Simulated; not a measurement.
# SiO2 (Ama2): further runs

Aim: see how the results for SiO2 move with the level of theory and the settings. Levels: LDA, PBEsol, r2SCAN. Tasks: band structure.

Program: an electronic-structure code. These are calculated values, not measurements. Logs are shortened: lines on timing, memory, paths and dates and some standing lists are left out, and cuts for length are marked.

### 1 Starting point

The structure is orthorhombic, space group Ama2 (No. 40). The conventional cell has a = 8.277 Å, b = 8.809 Å, c = 4.962 Å, α = 90.00°, β = 90.00°, γ = 90.00°. Si (site symmetry 1) is surrounded by 4 O at 1.61 Å. O (site symmetry 1) is surrounded by 2 Si at 1.61 Å. O (site symmetry 2) has 2 Si at 1.61 Å as nearest neighbours. O (site symmetry m) has 2 Si at 1.61 Å as nearest neighbours.

The cell comes from a database or a generator and needn't be the stable form of this composition.

### 2 Band structure, LDA

Input file input.yaml:

```yaml
crystal:
  lattice:
    - [8.27706003, 0.0, 0.0]
    - [0.0, 4.40433797, 2.4810154021]
    - [0.0, -4.40433797, 2.4810154021]
  atoms:
    - { symbol: Si, position: [0.06267094, 0.65976343, 0.33132652] }
    - { symbol: Si, position: [0.56267094, 0.33132652, 0.65976343] }
    - { symbol: Si, position: [0.43732906, 0.65976343, 0.33132652] }
    - { symbol: Si, position: [0.93732906, 0.33132652, 0.65976343] }
    - { symbol: O, position: [0.95668027, 0.96807212, 0.53467447] }
    - { symbol: O, position: [0.5, 0.39658322, 0.39658322] }
    - { symbol: O, position: [0.04331973, 0.53467447, 0.96807212] }
    - { symbol: O, position: [0.75, 0.42638748, 0.73876801] }
    - { symbol: O, position: [0.45668027, 0.53467447, 0.96807212] }
    - { symbol: O, position: [0.25, 0.73876801, 0.42638748] }
    - { symbol: O, position: [0.54331973, 0.96807212, 0.53467447] }
    - { symbol: O, position: [0.0, 0.39658322, 0.39658322] }
hamiltonian:
  xc: lda
  pseudopotentials: { kind: paw }
kpoints:
  mp_grid: { grid: [4, 6, 6] }
  band_path:
    path:
      - [[0.0, 0.0, 0.0], [0.0, 0.3293300366, 0.3293300366], [0.0, 0.0, 0.5], [0.5, 0.0, 0.5], [0.5, 0.3293300366, 0.3293300366], [0.5, 0.0, 0.0], [0.0, 0.0, 0.0], [0.0, -0.5, 0.5], [0.0, -0.3293300366, 0.6706699634], [0.5, -0.3293300366, 0.6706699634], [0.5, -0.5, 0.5], [0.0, -0.5, 0.5]]
      - [[0.5, 0.0, 0.0], [0.5, -0.5, 0.5]]
    npoints: 10
scf:
  occupations: { method: fermi_dirac, width: 0.05 }
  n_extra_bands: 30
output:
  forces: true
  stress: true
  eigenvalues: true
  fatbands: true
```

Potentials or basis: built-in PAW.

On the command line:

```bash
$ dft run input.yaml --threads 4 --pin off --max-ram 11264MiB --backend cpu --events-out ev --progress --plain --runs-dir out
```

What it wrote:

```text
Warning: RAYON_NUM_THREADS=4 ignored (pool sized by the plan → 4); use --threads N
scf.n_extra_bands = 30 over 32 filled bands (N_el = 64.0): the run solves 62 bands
Engine: dft, aarch64-unknown-linux-gnu
Pseudopotentials: kind: paw
Pseudopotential: Si, paw, valence charge 4, recommended cutoff 420 eV (normal), Si.paw
Pseudopotential: O, paw, valence charge 6, recommended cutoff 420 eV (normal), O.paw
Functional definition: SPW92
  exchange = slater_x
  correlation = pw_c
Crystal: 12 atoms, lattice volume = 180.891 Å³
Basis set: ecut = 420 eV, 3541 PW (Γ)
Bands: 62, of which v1, the nominal top of the filled ones, is band 32 counted from 1 (31 counted from 0)
Symmetry: 4 space group operations
Space group: Ama2 (ITA 40), of the structure as read, at distance tolerance 5.7e-5 Å
k-points: 39 of 144 (time reversal used)
Non-local potential: Si, projectors of the file, l = 0: 2, l = 1: 2, l = 2: 2
Non-local potential: O, projectors of the file, l = 0: 2, l = 1: 2, l = 2: 1
PAW form: soft (Blöchl's): semilocal exchange-correlation on the pseudo side does not see the compensation charge
PAW frozen core: Si, regenerated for the run's functional, and the local potential with it (the file was generated under x = pbe(κ = 0.804, μ = 0.2195149727645171), c = pbe(β = 0.06672455060314922))
PAW frozen core: O, regenerated for the run's functional, and the local potential with it (the file was generated under x = pbe(κ = 0.804, μ = 0.2195149727645171), c = pbe(β = 0.06672455060314922))
PAW one-centre angular grid: Si, 110 points (default); XC on 64 Gauss nodes
PAW one-centre angular grid: O, 110 points (default); XC on 64 Gauss nodes
Initial density: superposition of atomic densities (neutral atoms: chi_scale 0, normalization atom), corrected by the library's trained network
Initial wavefunctions: pseudopotential atomic-orbital guess
Functional: x = slater, c = lda
SCF iter   1: F=—  HF=-6890.791568 eV  |F-HF|=—  |Δ(HF+E_count)|=         —  Δρ=1.18e-2  dr2=2.25e-1  ethr=1.77e-3  ⟨swp⟩=6.0  Hψ=12260  notcnv=0  defer=565
preconditioner: auto → Resta (q_TF=auto, 2.294 Å⁻¹)  ε∞=2.3  [insulator: Δε(μ)=5.418 eV  Ē_g=19.084 eV  σ=0.050 eV  W_gap=1.00  n_scr=36 (ndim 8)  ℏωp=22.1 eV  f_vac=0.257  D(μ)=0.00/eV (n_scr^D=0)  ε∞_Penn≈2.3]
SCF iter   2: F=—  HF=-6890.729787 eV  |F-HF|=—  |Δ(HF+E_count)|=   6.18e-2  Δρ=3.46e-3  dr2=6.57e-3  ethr=3.51e-4  ⟨swp⟩=3.0  Hψ=4238  notcnv=0  defer=894
SCF iter   3: F=—  HF=-6890.727621 eV  |F-HF|=—  |Δ(HF+E_count)|=   2.17e-3  Δρ=1.40e-3  dr2=1.92e-3  ethr=1.03e-5  ⟨swp⟩=2.0  Hψ=2460  notcnv=0  defer=894
SCF iter   4: F=—  HF=-6890.727072 eV  |F-HF|=—  |Δ(HF+E_count)|=   5.49e-4  Δρ=3.88e-4  dr2=1.76e-4  ethr=3.01e-6  ⟨swp⟩=1.0  Hψ=1524  notcnv=0  defer=894
SCF iter   5: F=—  HF=-6890.727036 eV  |F-HF|=—  |Δ(HF+E_count)|=   3.54e-5  Δρ=8.71e-5  dr2=1.05e-5  ethr=2.75e-7  ⟨swp⟩=2.1  Hψ=2445  notcnv=0  defer=894
SCF iter   6: F=—  HF=-6890.726943 eV  |F-HF|=—  |Δ(HF+E_count)|=   9.37e-5  Δρ=1.38e-5  dr2=3.34e-7  ethr=1.64e-8  ⟨swp⟩=2.0  Hψ=2434  notcnv=0  defer=894
SCF iter   7: F=-6890.726943 eV  HF=-6890.726943 eV  |F-HF|=5.17e-8  |Δ(HF+E_count)|=   3.38e-7  Δρ=3.05e-6  dr2=1.97e-8  ethr=1.56e-10  ⟨swp⟩=15.2  Hψ=16580  notcnv=0
SCF 1 converged in 7 iterations: F = -6890.726943 eV  dr2 = 1.97e-8
NSCF: frozen V_eff on 122 k-points
SCF converged after 7 iterations
Free energy (F): -6890.726943 eV
Harris-Foulkes:  -6890.726943 eV  (|F-HF|=5.17e-8)
Internal energy: -6890.726943 eV  (E = F + TS)
E sigma→0 (E₀):  -6890.726943 eV
Fermi energy:    3.356702 eV
--- Per-component energies (eV) ---
  E_band       = -399.400516
  E_kinetic    = 1600.947474
  E_local      = -4751.497107  (includes V_loc(G=0)·N_el)
  E_nonlocal   = 501.824594
  E_hartree    = 1753.085758
  E_xc         = -802.323040
  E_vxc        = -938.834412  (∫ρ·V_xc dr)
  E_paw        = -3132.190938  (= ΣΔE_a)
  E_vpaw       = -318.035599  (= ΣTr[D̂ρ^β])
  E_aug_tail   = 0.021315  (compensation charges beyond the density's cutoff)
  E_ewald      = -2061.707695
  E_core_change = 1.112695  (= ΣΔE_core)
  E_smearing   = -0.000000  (= −TS)
  E_closure    = 0.000000  (closes the sum)
  Σ components = -6890.726943   (vs F -6890.726943, Δ=0.00e0)
--- Forces (eV/Å), atoms counted from 1 ---
  atom   1  Si     0.00446773     0.00509040     0.00304805
  atom   2  Si     0.00446773    -0.00509040     0.00304805
  atom   3  Si    -0.00446773     0.00509040     0.00304805
  atom   4  Si    -0.00446773    -0.00509040     0.00304805
  atom   5  O      0.06639529     0.04618750    -0.00987635
  atom   6  O      0.00000000    -0.00000000     0.10389171
  atom   7  O     -0.06639529    -0.04618750    -0.00987635
  atom   8  O      0.00000000    -0.03913311    -0.09023651
  atom   9  O      0.06639529    -0.04618750    -0.00987635
  atom  10  O      0.00000000     0.03913311    -0.09023651
  atom  11  O     -0.06639529     0.04618750    -0.00987635
  atom  12  O      0.00000000    -0.00000000     0.10389171
  max |Σ_I F_I| component: 2.83e-6 eV/Å
--- Stress (GPa, compression-positive) ---
       -1.540068       0.000000      -0.000000
        0.000000      -1.528674      -0.000000
       -0.000000      -0.000000      -1.306329
  P = ⅓ Tr σ = -1.4584 GPa (-14.584 kbar)
--- Band table (eV; the first three rows and the last of 39) ---
  k-point 0: bands = ["-18.5661", "-18.1173", "-17.0963", "-16.4270", "-16.4244", "-16.3864", "-16.3750", "-16.3742", "-8.8994", "-7.8467", "-5.6787", "-5.2229", "-5.1084", "-5.0168", "-4.8355", "-4.7004", "-2.5047", "-2.2836", "-1.8864", "-1.7395", "-1.4981", "-1.2722", "-1.2426", "-1.1997", "-1.1989", "-1.1409", "-0.3232", "-0.2377", "-0.1928", "0.1805", "0.3920", "0.5010", "6.0830", "8.4443", "8.9466", "9.3180", "9.5073", "10.4538", "10.5654", "10.7752", "10.9604", "11.1313", "11.9199", "11.9424", "12.1050", "12.3766", "12.9605", "13.1239", "13.6814", "13.9678", "14.0261", "14.3427", "14.3811", "15.0720", "15.5262", "15.5306", "15.5978", "15.9090", "16.8510", "17.0241", "17.0315", "17.2229"]
  k-point 1: bands = ["-18.4901", "-18.0351", "-17.1913", "-16.5163", "-16.4362", "-16.4294", "-16.3836", "-16.3831", "-8.7027", "-7.6618", "-5.9343", "-5.2958", "-5.0699", "-4.9784", "-4.7299", "-4.5945", "-2.5390", "-2.3178", "-1.8961", "-1.7964", "-1.5195", "-1.4808", "-1.3134", "-1.1920", "-1.1361", "-0.9872", "-0.5196", "-0.2365", "-0.2038", "0.1720", "0.3075", "0.4631", "6.4605", "8.7425", "9.0553", "9.3969", "9.6628", "10.3506", "10.3993", "10.5027", "11.1824", "11.3030", "11.7666", "11.8709", "11.8870", "12.1389", "12.6729", "13.1843", "13.7450", "13.8945", "14.2192", "14.3738", "14.6576", "14.6759", "15.3143", "15.4932", "15.7219", "16.3404", "16.9427", "16.9560", "17.2883", "17.4242"]
  k-point 2: bands = ["-18.2874", "-17.8145", "-17.4397", "-16.8337", "-16.4453", "-16.4384", "-16.4010", "-16.3950", "-8.2185", "-7.2148", "-6.4586", "-5.5485", "-4.9678", "-4.8613", "-4.5400", "-4.4481", "-2.6086", "-2.3665", "-2.0157", "-1.9548", "-1.8686", "-1.4453", "-1.4053", "-1.1259", "-0.9841", "-0.8513", "-0.6858", "-0.3444", "-0.2194", "0.0948", "0.0990", "0.3854", "7.3883", "9.2901", "9.3962", "9.4907", "9.8087", "10.1268", "10.3940", "10.4152", "10.8839", "11.1037", "11.6638", "11.6758", "11.9235", "12.2192", "12.3278", "13.2349", "13.2864", "13.8228", "13.8592", "14.3509", "14.4052", "14.9625", "15.3725", "15.6312", "15.8224", "16.5886", "16.7559", "17.3564", "17.5885", "18.0669"]
  k-point 38: bands = ["-17.9699", "-17.9699", "-17.2568", "-17.2568", "-16.4304", "-16.4304", "-16.4269", "-16.4269", "-7.5496", "-7.5496", "-5.9446", "-5.9446", "-4.7388", "-4.7388", "-4.6302", "-4.6302", "-2.3716", "-2.3716", "-1.9035", "-1.9035", "-1.8493", "-1.8493", "-1.4539", "-1.4539", "-1.2179", "-1.2179", "-0.5517", "-0.5517", "-0.0470", "-0.0470", "0.2132", "0.2132", "8.7340", "8.7340", "9.0509", "9.0509", "9.9675", "9.9675", "10.7295", "10.7295", "11.0990", "11.0990", "11.8897", "11.8897", "12.4287", "12.4287", "13.0866", "13.0866", "13.6549", "13.6549", "13.8290", "13.8290", "15.0715", "15.0715", "15.2584", "15.2584", "16.0495", "16.0495", "16.8407", "16.8407", "17.1322", "17.1322"]
```

Run time: 64 s. Hardware: 4 threads of Arm Neoverse V1, shared host; peak memory 0.95 GiB.

Results:

| Property | Result |
| --- | --- |
| Free energy | -6890.7269 eV |
| Pressure | -1.5 GPa |
| Largest force | 0.104 eV/Å |
| Band gap on the k mesh | 5.58 eV, direct |
| Band gap along the path | 5.58 eV, direct |

Forces on the atoms (eV/Å):
```
Si   0.004  0.005  0.003
Si   0.004 -0.005  0.003
Si  -0.004  0.005  0.003
Si  -0.004 -0.005  0.003
O    0.066  0.046 -0.010
O    0.000  0.000  0.104
O   -0.066 -0.046 -0.010
O    0.000 -0.039 -0.090
O    0.066 -0.046 -0.010
O    0.000  0.039 -0.090
O   -0.066  0.046 -0.010
O    0.000  0.000  0.104
```

Levels at the corners of the path, in eV from the valence-band top:
```tsv
point	band 29	band 30	band 31	band 32	band 33	band 34	band 35	band 36
Γ	-0.69	-0.32	-0.11	0.00	5.58	7.94	8.45	8.82
X	-0.71	-0.65	-0.64	-0.19	8.46	8.67	8.83	9.07
S	-0.78	-0.61	-0.45	-0.14	7.84	8.26	9.03	9.28
R	-0.62	-0.52	-0.36	-0.32	8.15	8.41	8.50	8.76
A	-0.54	-0.54	-0.45	-0.45	8.63	8.63	8.83	8.83
Z	-0.43	-0.43	-0.10	-0.10	6.44	6.44	8.94	8.94
Γ	-0.69	-0.32	-0.11	0.00	5.58	7.94	8.45	8.82
Y	-0.76	-0.68	-0.39	-0.07	7.87	8.22	8.87	9.16
X1	-0.71	-0.65	-0.64	-0.19	8.46	8.67	8.83	9.07
A1	-0.54	-0.54	-0.45	-0.45	8.63	8.63	8.83	8.83
T	-0.55	-0.55	-0.29	-0.29	8.23	8.23	8.55	8.55
Y	-0.76	-0.68	-0.39	-0.07	7.87	8.22	8.87	9.16
Z	-0.43	-0.43	-0.10	-0.10	6.44	6.44	8.94	8.94
T	-0.55	-0.55	-0.29	-0.29	8.23	8.23	8.55	8.55
```

Caveat: the pressure holds a Pulay correction of +0.7 GPa for the finite cutoff; the PAW data sets come from PBE, with cores solved anew for the run's functional, which leaves a small shift of forces and pressure.

### 3 Band structure, PBEsol

input.yaml: that of step 2 with these lines changed.

```diff
@@ -19,3 +19,3 @@
 hamiltonian:
-  xc: lda
+  xc: pbesol
   pseudopotentials: { kind: paw }
@@ -35,2 +35,2 @@
   eigenvalues: true
-  fatbands: true
+  fatbands: false
```

Potentials or basis: built-in PAW.

On the command line:

```bash
$ dft run input.yaml --threads 4 --pin off --max-ram 11264MiB --backend cpu --events-out ev --progress --plain --runs-dir out
```

Wall time 38 s (4 threads of Arm Neoverse V1, shared host); peak memory 0.98 GiB.

The run converged. Its results:

```
Free energy             : -6986.4587 eV
Pressure                : 2.2 GPa
Largest force           : 0.147 eV/Å
Band gap on the k mesh  : 5.78 eV, direct
Band gap along the path : 5.78 eV, direct
```

Forces on the atoms (eV/Å):
```
Si   0.005  0.006  0.002
Si   0.005 -0.006  0.002
Si  -0.005  0.006  0.002
Si  -0.005 -0.006  0.002
O   -0.108 -0.100  0.006
O    0.000  0.000 -0.143
O    0.108  0.100  0.006
O    0.000  0.000  0.128
O   -0.108  0.100  0.006
O    0.000  0.000  0.128
O    0.108 -0.100  0.006
O    0.000  0.000 -0.143
```

Stress tensor (GPa, compression positive):
```
2.19 0.00 0.00
0.00 2.14 0.00
0.00 0.00 2.42
```

Levels at the corners of the path, in eV from the valence-band top:
```
point  band 28  band 29  band 30  band 31  band 32  band 33  band 34  band 35  band 36  band 37
    Γ    -0.74    -0.69    -0.32    -0.11     0.00     5.78     8.06     8.75     8.98     9.13
    X    -1.05    -0.71    -0.65    -0.64    -0.19     8.67     8.81     9.07     9.36     9.49
    S    -0.94    -0.78    -0.61    -0.45    -0.14     8.00     8.52     9.32     9.38     9.46
    R    -0.79    -0.62    -0.52    -0.36    -0.33     8.31     8.55     8.75     9.03     9.56
    A    -1.11    -0.54    -0.54    -0.45    -0.45     8.76     8.76     9.09     9.09     9.43
    Z    -0.75    -0.43    -0.43    -0.10    -0.10     6.63     6.63     9.08     9.08     9.71
    Γ    -0.74    -0.69    -0.32    -0.11     0.00     5.78     8.06     8.75     8.98     9.13
    Y    -0.96    -0.76    -0.68    -0.39    -0.07     8.02     8.49     9.16     9.25     9.46
   X1    -1.05    -0.71    -0.65    -0.64    -0.19     8.67     8.81     9.07     9.36     9.49
   A1    -1.11    -0.54    -0.54    -0.45    -0.45     8.76     8.76     9.09     9.09     9.43
    T    -1.06    -0.55    -0.55    -0.29    -0.29     8.38     8.38     8.83     8.83     9.64
    Y    -0.96    -0.76    -0.68    -0.39    -0.07     8.02     8.49     9.16     9.25     9.46
    Z    -0.75    -0.43    -0.43    -0.10    -0.10     6.63     6.63     9.08     9.08     9.71
    T    -1.06    -0.55    -0.55    -0.29    -0.29     8.38     8.38     8.83     8.83     9.64
```

Caveat: the pressure holds a Pulay correction of +0.5 GPa for the finite cutoff; the PAW data sets come from PBE, with cores solved anew for the run's functional, which leaves a small shift of forces and pressure.

### 4 Band structure, r2SCAN

input.yaml: that of step 3 with these lines changed.

```diff
@@ -19,3 +19,3 @@
 hamiltonian:
-  xc: pbesol
+  xc: r2scan
   pseudopotentials: { kind: paw }
```

On the command line:

```bash
$ dft run input.yaml --threads 4 --pin off --max-ram 11264MiB --backend cpu --events-out ev --progress --plain --runs-dir out
```

Run time: 63 s. Hardware: 4 threads of Arm Neoverse V1, shared host; peak memory 1.4 GiB.

The run converged. Its results:

```yaml
Free_energy: -7120.2978 eV
Pressure: 0.1 GPa
Largest_force: 0.019 eV/Å
Band_gap_on_the_k_mesh: 6.42 eV, direct
Band_gap_along_the_path: 6.42 eV, direct
```

Forces on the atoms (eV/Å):
```
Si   0.003  0.010  0.003
Si   0.003 -0.010  0.003
Si  -0.003  0.010  0.003
Si  -0.003 -0.010  0.003
O    0.000 -0.013 -0.003
O    0.000  0.000 -0.002
O    0.000  0.013 -0.003
O    0.000 -0.019  0.002
O    0.000  0.013 -0.003
O    0.000  0.019  0.002
O    0.000 -0.013 -0.003
O    0.000  0.000 -0.002
```

Stress tensor (GPa, compression positive):
```
0.07 0.00 0.00
0.00 0.03 0.00
0.00 0.00 0.20
```

Levels at the corners of the path, in eV from the valence-band top:
```csv
point,band 30,band 31,band 32,band 33,band 34,band 35
Γ,-0.32,-0.10,0.00,6.42,8.96,9.28
X,-0.66,-0.64,-0.19,9.35,9.68,9.79
S,-0.61,-0.45,-0.14,8.78,9.16,9.89
R,-0.52,-0.36,-0.33,9.10,9.31,9.51
A,-0.54,-0.45,-0.45,9.58,9.58,9.83
Z,-0.43,-0.10,-0.10,7.29,7.29,10.06
Γ,-0.32,-0.10,0.00,6.42,8.96,9.28
Y,-0.67,-0.38,-0.07,8.84,9.07,9.73
X1,-0.66,-0.64,-0.19,9.35,9.68,9.79
A1,-0.54,-0.45,-0.45,9.58,9.58,9.83
T,-0.55,-0.28,-0.28,9.20,9.20,9.44
Y,-0.67,-0.38,-0.07,8.84,9.07,9.73
Z,-0.43,-0.10,-0.10,7.29,7.29,10.06
T,-0.55,-0.28,-0.28,9.20,9.20,9.44
```

Caveat: the PAW data sets come from PBE, with cores solved anew for the run's functional, which leaves a small shift of forces and pressure.

[end of part 1 of 2]
